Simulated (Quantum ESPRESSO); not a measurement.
Crystal: BiO.

```
Bi O
1.0
     1.99990    1.15464    3.12233
    -1.99990    1.15464    3.12233
     0.00000   -2.30928    3.12233
Bi O
1 1
Cartesian
  0.0000 0.0000 0.0681
  0.0000 0.0000 2.5078
```

The cell comes from a database or a generator and needn't be the stable form of this composition.

Base run:

- Program: Quantum ESPRESSO 7.5
- Functional: PBE
- Potentials or basis: SSSP 1.3 efficiency PBE
- Cutoff: 748 eV
- Density cutoff: 5987 eV
- k mesh: 8 × 8 × 8
- Occupations: fermi-dirac, width 0.05 eV
- Spin: no spin polarisation

Its results: band gap on the k mesh none (metal or under the smearing width); pressure 0.2 GPa; largest force 0.015 eV/Å.

Q: The run is repeated on the same cell with these changes: functional from PBE to PBEsol; potentials or basis from SSSP 1.3 efficiency PBE to PseudoDojo 0.4.1 SR PBEsol standard; cutoff from 748 eV to 1143 eV; density cutoff from 5987 eV to 4572 eV. What comes out?

A: Band gap on the k mesh none (metal or under the smearing width); pressure -2.6 GPa; largest force 0.035 eV/Å.

Caveats: spin-orbit coupling is left out, which moves the levels of the heavy elements; an odd number of electrons without spin polarisation forces a metal; a magnetic or distorted state may lie lower.

Wall time of the runs with 2 atoms in the input: PBE single point, 21 s; PBEsol single point, 35 s. They ran on 2 MPI ranks of AMD EPYC 7R43 (Zen 3). Each time covers all that its run computed. The hosts were shared with other jobs.
